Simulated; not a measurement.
Crystal: NaMgF3.

```
Mg Na F
1.0
     3.95084    0.00000    0.00000
     0.00000    3.95084    0.00000
     0.00000    0.00000    3.95084
Mg Na F
1 1 3
Direct
  0.50000 0.50000 0.50000
  0.00000 0.00000 0.00000
  0.00000 0.50000 0.50000
  0.50000 0.00000 0.50000
  0.50000 0.50000 0.00000
```

The cell comes from a database or a generator and needn't be the stable form of this composition.

Base run:

```yaml
Program: an electronic-structure code
Functional: HSE06
Potentials_or_basis: built-in PAW
Cutoff: "420 eV (not typed: the program's choice for these potentials)"
k_mesh: 6 × 6 × 6
Occupations: fermi-dirac, width 0.05 eV
Spin: no spin polarisation
```

Its results: band gap on the k mesh 8.10 eV, indirect (least direct gap 8.54 eV); pressure -2.4 GPa.

The run is repeated on the same cell with these changes: functional from HSE06 to PBE0. What comes out?

Band gap on the k mesh 8.87 eV, indirect (least direct gap 9.30 eV); pressure -2.4 GPa.

Caveats: the PAW data sets come from PBE, with cores solved anew for the run's functional, which leaves a small shift of forces and pressure; the thresholds are loose for stress.

Wall times with 5 atoms in the input: PBE0 band structure, 53 s; HSE06 band structure, 55 s. They ran on one NVIDIA H100 GPU, with 2 threads of AMD EPYC 7R13 (Zen 3). Each time covers all that its run computed. The hosts were shared with other jobs. The program was a development build.
